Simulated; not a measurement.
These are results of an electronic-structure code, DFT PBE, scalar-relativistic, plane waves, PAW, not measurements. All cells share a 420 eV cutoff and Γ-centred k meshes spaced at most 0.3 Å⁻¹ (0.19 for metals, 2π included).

These are static lattice energies at zero pressure. Larger cells and other orderings weren't all tried, so the list isn't exhaustive. The k mesh leaves about 4 meV/atom of noise in metals. Magnetic atoms first started from parallel or listed moments, and other orders weren't tried. The functional can misorder magnetic and non-magnetic phases.

**Question.** Which is lower for MnGe, the FeSi (B20) or the CuAu (L1_0) structure, and by how much?

**Answer.** The FeSi (B20) structure, by 224 meV/atom. It takes 13.5 Å³/atom against 13.4.

Timing: 5 of the runs behind this (PBE cell relaxation) took 32 s to 8.4 min of wall time each (median 4.1 min), on 1 to 4 threads of Arm Neoverse V2 or Intel Xeon at 2.5 GHz (Skylake/Cascade Lake), where recorded. Some shared hosts; development build.
